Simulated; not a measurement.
Ba₂N

Computed with an electronic-structure code (plane waves, PAW, 420 eV cutoff): PBE, scalar-relativistic, no spin polarisation, 10×10×10 k-mesh, Gaussian smearing of 0.05 eV. The datasets are the program's generated set soft_2.

```
Ba N
1.0
     2.01220    1.16174    7.58423
    -2.01220    1.16174    7.58423
     0.00000   -2.32349    7.58423
Ba N
2 1
Cartesian
  0.0000 0.0000 6.0927
  0.0000 0.0000 16.6599
  0.0000 0.0000 0.0000
```

The chain of runs began from a cell as deposited in COD, expanded in volume.

The cell is relaxed to zero pressure at this level.

Path: Γ–T–H2 | H0–L–Γ–S0 | S2–F–Γ, with Γ = (0.000, 0.000, 0.000), T = (0.500, 0.500, 0.500), H2 = (0.818, 0.182, 0.500), H0 = (0.500, -0.182, 0.182), L = (0.500, 0.000, 0.000), S0 = (0.341, -0.341, 0.000), S2 = (0.659, 0.000, 0.341), F = (0.500, 0.000, 0.500) in reciprocal vectors of the calculation's cell.

Problem. Is it a metal or an insulator, and if it has a gap, where are the band edges on this path?

Solution. A metal: bands cross the Fermi level.

Bands as a text map, energy in eV from the Fermi level (dashes), each leg drawn with the same width:
```
  5.57 |     ** ** **   *************    **   ***  **********  
  5.14 |    *    ** ********      ****   * ********   ** ****  
  4.71 |  **     ******************* *   ****  *******     * * 
  4.29 |*********   *************  ********    **** ***** * ***
  3.86 |**************       *   *********** **   **  **** ****
  3.43 |  ***     **  ****  *     *  *     *******   *   *** * 
  3.00 |     *****  *     ***      **    **        **     ***  
  2.57 |*********    *****   ******* ***** ****   *  ****  ****
  2.14 |  ****** *****      **********   ****  ******    ** ** 
  1.71 |**      *     ******     ********* * ****        ******
  1.29 |  **     ***  *** *******   **   *  *************   *  
  0.86 |    *    ***************   *      *** *******     **   
  0.43 |     ****   *      **   ***          *    ** *****     
  0.00 |-----------*---------*****---------**-------*******----
 -0.43 |          *               **      *                *   
 -0.86 |     *****                  *    *                  *  
 -1.29 |  ***                        ** *                    * 
 -1.71 |**       ********************  *  ******************  *
 -2.14 |**************     *******  *********     ****     ****
 -2.57 |         *                ****   *            ******** 
 -3.00 |*********                     ***                     *
 -3.43 |                                                       
 -3.86 |                                                       
 -4.29 |                                                       
 -4.71 |                                                       
 -5.14 |                                                       
 -5.57 |                                                       
 -6.00 |                                                       
        Γ      T      HH       L       Γ       SS      F      Γ
```

The calculation's cell holds 25 valence electrons, an odd number. Without magnetic order each band takes two, so one stays part-filled and the crystal must be a metal. A formal count (Ba²⁺, N³⁻) leaves 1 electron a formula unit beyond the anions' closed shells. It goes into the bands above the anion p states, which fits the metal found.

These numbers lack spin–orbit coupling. Spin polarisation wasn't tried.

Cost: the PBE single point behind this (3 atoms in its input) took 17 s of wall time on 4 threads of Arm Neoverse V2, with a peak memory of 0.8 GiB. The command was `dft run input.yaml --threads 4 --pin off --max-ram 7168MiB --backend cpu --events-out ev --progress --plain --runs-dir out`. The host was shared, so the time is rough. The program was a development build.
